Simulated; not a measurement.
A plane-wave DFT run (scalar-relativistic PAW potentials unless the input names others): input and command.

```yaml
crystal:
  lattice:
    - [4.53, 0.0, 0.0]
    - [0.0, 4.53, 0.0]
    - [0.0, 0.0, 2.869]
  atoms:
    - { symbol: V, position: [0.0, 0.0, 0.0], spin: 0.9 }
    - { symbol: V, position: [0.5, 0.5, 0.5], spin: 0.9 }
    - { symbol: O, position: [0.305, 0.305, 0.0] }
    - { symbol: O, position: [0.195, 0.805, 0.5] }
    - { symbol: O, position: [0.695, 0.695, 0.0] }
    - { symbol: O, position: [0.805, 0.195, 0.5] }
basis:
  ecutwfc: 420
kpoints:
  mp_grid: { grid: [8, 8, 12] }
hamiltonian:
  xc: pbesol
scf:
  occupations: { method: gaussian, width: 0.1 }
  max_iter: 1
output:
  forces: true
  eigenvalues: true
  stress: true
magnetization:
  spin_polarized: true
```

```bash
dft run input.yaml --threads 1 --pin off --max-ram 2560MiB --backend cpu --events-out ev --progress --plain --runs-dir out
```

Abridged log:
```
Pseudopotentials: kind: paw
Pseudopotential: V, paw, valence charge 13, recommended cutoff 420 eV (normal)
Pseudopotential: O, paw, valence charge 6, recommended cutoff 420 eV (normal)
Functional definition: PBEsol
Crystal: 6 atoms, lattice volume = 58.874 Å³
Basis set: ecut = 420 eV, 1153 PW (Γ), exchange–correlation on 64×64×40 points (8 copies of the dense FFT grid, shifted against one another)
Bands: 32, of which v1, the nominal top of the filled ones, is band 25 counted from 1 (24 counted from 0)
Symmetry: 16 space group operations
Space group: P42/mnm (ITA 136), of the structure as read, at distance tolerance 3.9e-5 Å
Magnetic group: BNS 136.495 (UNI 1155), of the structure as read, at distance tolerance 3.9e-5 Å
k-points: 105 of 768
Initial density: superposition of atomic densities (chi_scale 0.1, normalization cell, long waves kept (reshape's long-wave potential 0.00 eV rms))
Starting moments: Σ|m| = 1.8 μB on 2 of 6 sites
Initial wavefunctions: pseudopotential atomic-orbital guess
Functional: x = pbesol(κ = 0.804, μ = 0.12345679), c = pbesol(β = 0.046)
SCF iter   1: F=—  HF=-8018.763483 eV  |F-HF|=—  |Δ(HF+E_count)|=         —  Δρ=3.10e-2 (↑2.77e-2 ↓3.10e-2) dr2=1.19e0  dr2_m=1.49e-1  M=1.996 μB ∫|m|=2.205 μB  β_m=0.30  ethr=2.37e-3  ⟨swp⟩=3.4  Hψ=59577  notcnv=0
Mixer restart at iter 1: flushing history
spin=Collinear: Kerker preconditioning applied to the charge; magnetization (m = ρ↑ − ρ↓) channel mixes plain (no charge-response kernel on spin).
```

What should be changed?

The fault is too few SCF iterations (scf.max_iter: not typed → 1, the first being the value of the sound run). Setting it back cures it. The log, from which this was withheld above, says: «Error: did not converge after 1 iterations: dr2 = 1.19e0 (threshold 1.00e-7), under the density mixer `msr1`, which `scf.mixing.algorithm: auto` chose by the deck's other keys (type `scf.mixing.algorithm: msr1` to keep it); raise `scf.max_iter`, which need not help a stalled SCF, or adjust the mixing (`scf.mixing`) or, under a smearing, its width (`scf.occupations.width` …» The run stopped without converging. A reference run from the same start on usual settings converged with pressure -3.64 GPa, largest force 0.502 eV/Å, no gap on the mesh.

Time: 20 s on 1 thread of Intel(R) Xeon(R) Processor @ 2.50GHz (Skylake/Cascade Lake), with other jobs on the host, peak memory 0.52 GiB.